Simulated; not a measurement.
A first try at a charge-density difference against the sublattices of LaN, space group P4/nmm, using the program, Python API.

`lan.py`:
```python
'''Density difference of LaN against its sublattices.'''

import dft as az
import numpy as np

config = {
    'smearing': 'Methfessel-Paxton',
    'width_ev': 0.15,
    'cutoff_ev': 460,
    'kgrid': (4, 4, 6),
}

VECTORS = np.array([
    [4.458485, 0.0, 0.0],
    [0.0, 4.458485, 0.0],
    [0.0, 0.0, 3.756109],
])
SITES = [
    ('La', (0.5, 0.0, 0.26149)),
    ('La', (0.0, 0.5, 0.73851)),
    ('N', (0.5, 0.5, 0.0)),
    ('N', (0.0, 0.0, 0.0)),
]


def crystal_on(cell):
    crystal = az.Crystal(lattice=az.Lattice.of(cell))
    for symbol, position in SITES:
        crystal = crystal.atom(symbol, position)
    return crystal


def main() -> None:
    # one cutoff and one grid for all runs, so that the fields can be subtracted
    def solve(crystal):
        return (
            crystal
            .functional(az.Functional.PBESOL)
            .occupations(config['smearing'], width=config['width_ev'])  # the run then minimises F = E - TS
            .basis(config['cutoff_ev'], grid_basis='typed')
            .kpoints(*config['kgrid'])
            .density()  # keep the density on its grid
            .run(threads=1)
        )


    whole = solve(crystal_on(VECTORS))
    difference = whole.density().channels[0].density_e_per_ang3.copy()
    binding = whole.report['free_energy_ev']
    for element in ['La', 'N']:
        part = az.Crystal(lattice=az.Lattice.of(VECTORS))
        for symbol, position in SITES:
            if symbol == element:
                part = part.atom(symbol, position)
        alone = solve(part)
        difference -= alone.density().channels[0].density_e_per_ang3
        binding -= alone.report['free_energy_ev']
        print(f'{element} sublattice: {alone.report["n_electrons"]:g} electrons, {alone.report["n_iterations"]} iterations')

    voxel = abs(np.linalg.det(VECTORS)) / difference.size
    print(f'energy of the crystal less its unpolarised sublattices: {binding / len(SITES):.4f} eV/atom')
    print(f'net charge of the difference {difference.sum() * voxel:.5f} e, charge rearranged {0.5 * np.abs(difference).sum() * voxel:.3f} e')
    print(f'extremes {difference.min():.4f} and {difference.max():.4f} e/A^3')
    for (symbol, position) in SITES:
        index = tuple(int(round(p * n)) % n for p, n in zip(position, difference.shape))
        print(f'  change of the pseudo-density at the grid point nearest {symbol}: {difference[index]:+.4f} e/A^3')
    profile = difference.mean(axis=(0, 1))
    print('planar mean along the third vector:', np.round(profile[:: max(len(profile) // 12, 1)], 4))


if __name__ == '__main__':
    main()
```

```console
$ python lan.py
Traceback (most recent call last):
  File "lan.py", line 72, in <module>
    main()
    ~~~~^^
  File "lan.py", line 47, in main
    whole = solve(crystal_on(VECTORS))
  File "lan.py", line 38, in solve
    .functional(az.Functional.PBESOL)
     ^^^^^^^^^^
AttributeError: 'Crystal' object has no attribute 'functional'
$ echo $?
1
```

Find the fault and give the corrected script.

The fault: settings are called on the crystal, without .calculation(). Mended:

```diff
--- before
+++ after
@@ -36,3 +36,3 @@
         return (
-            crystal
+            crystal.calculation()
             .functional(az.Functional.PBESOL)
```

After the fix:

```console
$ python lan.py
La sublattice: 22 electrons, 6 iterations
N sublattice: 10 electrons, 7 iterations
energy of the crystal less its unpolarised sublattices: -5.0577 eV/atom
net charge of the difference -0.00000 e, charge rearranged 1.365 e
extremes -0.0938 and 0.1795 e/A^3
  change of the pseudo-density at the grid point nearest La: +0.0736 e/A^3
  change of the pseudo-density at the grid point nearest La: +0.0736 e/A^3
  change of the pseudo-density at the grid point nearest N: -0.0839 e/A^3
  change of the pseudo-density at the grid point nearest N: -0.0839 e/A^3
planar mean along the third vector: [ 0.0362  0.0287  0.0143 -0.0022 -0.0125 -0.0184 -0.0222 -0.0232 -0.0205
 -0.0157 -0.0082  0.0056  0.0224  0.0338]
```

What to keep in mind:
- Densities and potentials on the grid are those of the valence electrons, and inside the cores they hang on the potentials used.
- This cell is a computed structure, which may not be the phase found in nature.
- Charge moved counts every rearrangement, bonding and polarisation too, and is no transfer between atoms; the bare sublattices are artificial references. Values near the nuclei depend on the potentials.
- Timing: 4.9 s on 1 thread of Arm Neoverse V2, with other jobs on the host, peak memory 0.4 GiB.
